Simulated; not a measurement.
## Mn₂Ga₂S₅: opening a crack plane

Mn₂Ga₂S₅, P-3m1, a = 3.619 Å, c = 15.041 Å. The structure is a Materials Project entry; whether it is the stable form wasn't checked. The program: PBE+D3(BJ), PAW, 420 eV, Γ-centred 12×12×3 mesh on 9 atoms, Gaussian smearing 0.15 eV; collinear spin, largest moment 3.9 μB. One cut on (001) per cell of 9 atoms is opened rigidly by x, between planes of S and S that stand 3.06 Å apart; y is the energy per area (11.344 Å², 1 eV/Å² = 16.02 J/m²).

```tsv
x (Å)	y (J/m²)
0.00	0.000
0.50	0.047
1.00	0.118
2.00	0.218
3.00	?
6.00	0.313
```

Task: Fit the universal binding curve y = W[1 − (1 + x/l) e^(−x/l)] to the other rows, give the peak stress, and predict the missing value.

Result: Least squares gives W = 0.312 J/m² and l = 0.788 Å. The stress dy/dx peaks at x = l with W/(e l) = 1.5 GPa, for rigid faces. The last row already stands above W and still climbs, so W understates the work of separation. At x = 3.00: x/l = 3.807, y = 0.279 J/m². The run gave 0.267 J/m², so the fit is 0.012 J/m² too high, 3.8 % of the span of the series, against an rms of 0.005 J/m² on the fitted rows. One length l has to serve both the bottom of the well and the tail, and here they ask for different ones.

Moments started parallel, and an antiferromagnetic order may lie lower. An atom lies near a switch of its D3 coefficient C6 between reference coordination numbers, so the dispersion energy changes steeply there and can make or shift the minimum.

Cost: 7 runs of about 17 core-minutes in all, on Arm Neoverse V1 (shared hosts).